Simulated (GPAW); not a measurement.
Ta3W in GPAW: the effect of target pressure

Ta3W:

```
W Ta
1.0
     0.00000    3.26717    3.26717
     3.26717    0.00000    3.26717
     3.26717    3.26717    0.00000
W Ta
1 3
Direct
  0.00000 0.00000 0.00000
  0.50000 0.50000 0.50000
  0.75000 0.75000 0.75000
  0.25000 0.25000 0.25000
```

The cell comes from a database or a generator and needn't be the stable form of this composition.

Alike in all runs:

* Program: GPAW 26.7.0
* Task: relaxation of cell and atoms
* Functional: PBEsol
* Potentials or basis: PAW data sets generated in the run's folder for this functional
* Cutoff: 600 eV
* Basis: pw
* k mesh: 6 × 6 × 6
* Occupations: fermi-dirac, width 0.05 eV
* Spin: no spin polarisation

Each run relaxes the cell or the atoms first.

```tsv
target pressure	target pressure	relaxed volume (Å³/atom)
0 GPa	-	17.08
2 GPa	2 GPa	16.93
5 GPa	5 GPa	16.73
10 GPa	10 GPa	?
20 GPa	20 GPa	15.85
30 GPa	30 GPa	15.35
```

Question: What does the run with target pressure 10 GPa give?

Answer: Relaxed volume 16.41 Å³/atom.

Worked out: In Murnaghan's law V^(-B') rises as a straight line in P. The other rows fit best with B' = 3.1, V0 = 17.08 Å³/atom and B0 = 238 GPa, which gives 16.41 Å³/atom at 10 GPa, against the run's 16.41.

Caveats: the real-space grid changes only in steps as the cell moves.

Cost: 6 timed runs behind this (PBEsol cell relaxation; inputs of 4 atoms) needed 1.7 to 2.3 min of wall time each (median 2.2 min), on one thread of Arm Neoverse V2. The hosts were shared with other jobs.
